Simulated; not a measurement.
# LaSiRu: the change of pressure and energy above given cell with volume ratio

All results are calculated. Plane-wave density functional theory, PAW datasets, Gaussian smearing 0.05 eV: equation of state, the given zero-pressure cell scaled in volume with shape and atoms relaxed.

The cell before it is scaled or strained (space group P4/nmm, No. 129):
```
LaSiRu
1.0
      4.1726     0.0000     0.0000
      0.0000     4.1726     0.0000
      0.0000     0.0000     6.8021
La Si Ru
2 2 2
Direct
  0.50000 0.00000 0.67310
  0.00000 0.50000 0.32690
  0.50000 0.00000 0.17410
  0.00000 0.50000 0.82590
  0.00000 0.00000 0.00000
  0.50000 0.50000 0.00000
```

Settings of every row: functional PBEsol; exact exchange fraction 0; fraction rule fixed; exchange screening 0 Å⁻¹; dispersion D3(BJ); spin treatment none; moment partition spheres; spin axis none; wave cutoff 420 eV; k mesh 6x6x4.

Atom hubbard u: 0 on all atoms.

Limits: no spin-orbit coupling, which matters for these elements.

```csv
row,volume ratio,V (Å³/atom),pressure (GPa),energy above given cell (meV per atom)
1,0.96,18.949,4.27,10.29
2,0.98,19.343,?,?
3,1,19.738,-0.02,0
4,1.02,20.133,-1.67,2.13
5,1.04,20.528,-3.03,7.85
```

Question: what pressure and energy above given cell should row 2 give?

Worked fit of pressure. Take u = (V_r/V)^(2/3) − 1 with V_r = 19.935 Å³ an atom, which is twice the finite (Eulerian) strain; such expansions in the strain, on which the Birch-Murnaghan equation of state is built, carry the rest volume and the bulk modulus. The shown rows have u = 0.0344, 0.00664, -0.00657, -0.01935. Least squares give pressure = −0.881 + 124.97 × u + 719.7 × u² GPa; a straight line predicts inner rows, each left out in turn, worse (root mean square 0.32 against 0.0018 GPa). All shown rows lie on it to the printed digit. The pressure vanishes at u = 0.0068, or V = 19.73 Å³ an atom, and there the bulk modulus with shape and atoms relaxed is B = −V dP/dV = (2/3)(1 + u) dP/du = 90.4 GPa. The withheld row has u = 0.0203, so the fit gives −0.881 + 124.97 × (0.0203) + 719.7 × (0.0203)² = 1.95 GPa.

The calculation gave 2.01 GPa. The fit lies 0.06 GPa (3 % of the value, 0.82 % of the column's range) below it; its largest miss of a shown row is 0.00 GPa.

Worked fit of energy above given cell. Take u = (V_r/V)^(2/3) − 1 with V_r = 19.935 Å³ an atom, which is twice the finite (Eulerian) strain; such expansions in the strain, on which the Birch-Murnaghan equation of state is built, carry the rest volume and the bulk modulus. The shown rows have u = 0.0344, 0.00664, -0.00657, -0.01935. Least squares give energy above given cell = 0.509 − 142.55 × u + 12395.2 × u² meV per atom; a straight line predicts inner rows, each left out in turn, worse (root mean square 5.5 against 0.3 meV per atom). The rows lie off it by 0.02, -0.11, 0.15, -0.06 (root mean square 0.098 meV per atom). The withheld row has u = 0.0203, so the fit gives 0.509 − 142.55 × (0.0203) + 12395.2 × (0.0203)² = 2.72 meV per atom.

The calculation gave 2.51 meV per atom. The fit lies 0.21 meV per atom (8.4 % of the value, 2 % of the column's range) above it; its largest miss of a shown row is 0.15 meV per atom.

Time and hardware: 5 of the runs behind this (inputs of 6 atoms) took 6.2 to 8.4 s of wall time each (median 8.1 s), on 8 threads of Arm Neoverse V1. Launch command: `dft run input.yaml --threads 8 --pin off --max-ram 12288MiB --backend cpu --events-out ev --progress --plain --runs-dir out`. The hosts were shared, and the program was a development build.
